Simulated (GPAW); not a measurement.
The system is AlAs.

```
As Al
1.0
     0.00000    2.83040    2.83040
     2.83040    0.00000    2.83040
     2.83040    2.83040    0.00000
As Al
1 1
Direct
  0.75000 0.75000 0.75000
  0.00000 0.00000 0.00000
```

Program: GPAW 26.7.0. Alike in all runs: cell as given; smearing fermi-dirac 0.05 eV.

Question: Order these runs on this cell by their band gap on the k mesh, lowest first.
A. level WC; potentials or basis PAW data sets generated in the run's folder for this functional, pw; spin SOC, no magnetisation; k mesh 8 × 8 × 8; cutoff (eV) 600; maxiter 150; band path GXWKGLUWLK,UX; band points 60; spin axis theta (degrees) 0; spin axis phi (degrees) 0; mesh quality not flagged
B. level M06-L; potentials or basis GPAW PAW data sets (gpaw-data 1.2.1), pw; spin SOC, no magnetisation; k mesh 8 × 8 × 8; cutoff (eV) 600; maxiter 150; band path GXWKGLUWLK,UX; band points 80; spin axis theta (degrees) 54.7; spin axis phi (degrees) 45; mesh quality not flagged
C. level HSE03; potentials or basis GPAW PAW data sets (gpaw-data 1.2.1), pw; spin off; k mesh 4 × 4 × 4; cutoff (eV) 450; maxiter 60; mesh quality coarse

Answer: A (1.21 eV), B (1.38 eV), C (2.18 eV).

Caveats: some runs use coarse meshes; spin-orbit coupling was added after a scalar SCF, so levels and gaps hold it while energy, forces, pressure and moments don't (some runs); this program's spin-orbit splittings come out too wide for heavy elements (some runs); exact exchange converges slowly with the k mesh, and this mesh is small (some runs).

A k mesh can miss the band edges.

Wall-clock times with 2 atoms in the input: WC band structure, 15 s; M06-L band structure, 69 s; HSE03 single point, 3.2 min. They ran on one thread of Intel Xeon 6975P-C (Granite Rapids). Each time covers all that its run computed. The hosts were shared, so the times are rough.
